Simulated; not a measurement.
Set up this calculation, as the native input.

```
Task                : band structure
Functional          : PBE
Potentials or basis : all-electron LAPW, relativistic spinors
Cutoff              : 214 eV (chosen from the basis error)
Basis error allowed : 0.001 eV/atom
k mesh              : 7 × 7 × 7
Occupations         : fermi-dirac, width 0.05 eV
Spin                : spin-orbit coupling, no magnetisation
```

Crystal: ZrS.

```
Zr S
1.0
     0.00000    2.62500    2.62500
     2.62500    0.00000    2.62500
     2.62500    2.62500    0.00000
Zr S
1 1
Direct
  0.00000 0.00000 0.00000
  0.50000 0.50000 0.50000
```

The input as run:

input.yaml

```yaml
crystal:
  lattice:
    - [0.0, 2.625, 2.625]
    - [2.625, 0.0, 2.625]
    - [2.625, 2.625, 0.0]
  atoms:
    - { symbol: Zr, position: [0.0, 0.0, 0.0] }
    - { symbol: S, position: [0.5, 0.5, 0.5] }
kpoints:
  mp_grid: { grid: [7, 7, 7] }
  band_path:
    path:
      - [0.0, 0.0, 0.0]
      - [0.5, 0.0, 0.5]
      - [0.5, 0.25, 0.75]
      - [0.375, 0.375, 0.75]
      - [0.0, 0.0, 0.0]
      - [0.5, 0.5, 0.5]
      - [0.625, 0.25, 0.625]
      - [0.5, 0.25, 0.75]
    npoints: 8
scf:
  occupations: { method: fermi_dirac, width: 0.05 }
hamiltonian:
  xc: pbe
  pseudopotentials: { kind: all_electron, lapw: { basis_error: 0.001 } }
magnetization:
  noncollinear: true
  spin_orbit: true
output:
  forces: true
  stress: true
  eigenvalues: true
```

Potentials or basis: all-electron LAPW, relativistic spinors.

The run is started by

```console
$ dft run input.yaml --threads 1 --pin off --max-ram 3072MiB --backend cpu --events-out ev --progress --plain --runs-dir out
```

Results of the run:

- Pressure: -1.5 GPa
- Band gap along the path: none (metal or under the smearing width)

Caveat: the k mesh is thin for a metal, which can move the energy by tens of meV per atom.

Run time: 52 s on 1 thread of Arm Neoverse V2, on a shared host, peak memory 0.42 GiB.
